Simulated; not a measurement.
Li₃Sb: do energies and stresses tell the same story?

These are results of an electronic-structure code, DFT r2SCAN, scalar-relativistic, plane waves, PAW, not measurements.

Cutoff 500 eV; k points 8×8×8 on the computed 4-atom cell (Γ-centred); Gaussian smearing, width 0.02 eV; no spin polarisation.

Relaxed cell: Fm-3m, a = 6.545 Å, b = 6.545 Å, c = 6.545 Å, α = 90.00°, β = 90.00°, γ = 90.00°, 4 atoms in the primitive cell. Whether it is the stable form of this composition wasn't checked.

Energies at zero smearing and pressures from the stress tensor, at volumes with shape and atoms relaxed:
```csv
V (Å³/atom),E − E(first) (meV/atom),P (GPa)
15.417,0.00,5.49
15.943,-15.17,3.80
16.469,-25.19,2.34
16.994,-30.76,1.08
17.520,-32.49,0.00
18.045,-30.90,-0.94
18.571,-26.44,-1.76
19.272,-16.68,-2.68
```

**Question.** Check P = −dE/dV between neighbouring volumes, and get the bulk modulus from the pressures alone.

**Answer.** With 1 eV/Å³ = 160.2 GPa:
```tsv
middle V (Å³/atom)	−ΔE/ΔV (GPa)	mean P (GPa)
15.680	4.626	4.647
16.206	3.053	3.071
16.731	1.697	1.713
17.257	0.527	0.540
17.783	-0.484	-0.473
18.308	-1.360	-1.350
18.921	-2.230	-2.216
```

The two differ by 0.02 GPa at most. The mean of two end pressures misses the average over a step by about ΔV² P″/12, up to 0.02 GPa here; with that taken off 0.00 GPa remains. Around V = 17.520 Å³/atom, the two neighbours give B = −V ΔP/ΔV = 17.520 × 2.03 / 1.051 = 33.8 GPa, against B0 = 33.7 GPa from the Birch–Murnaghan fit of the energies.

Cost: 9 runs of about 3.6 core-minutes in all, on AMD EPYC (Zen 3) (shared hosts).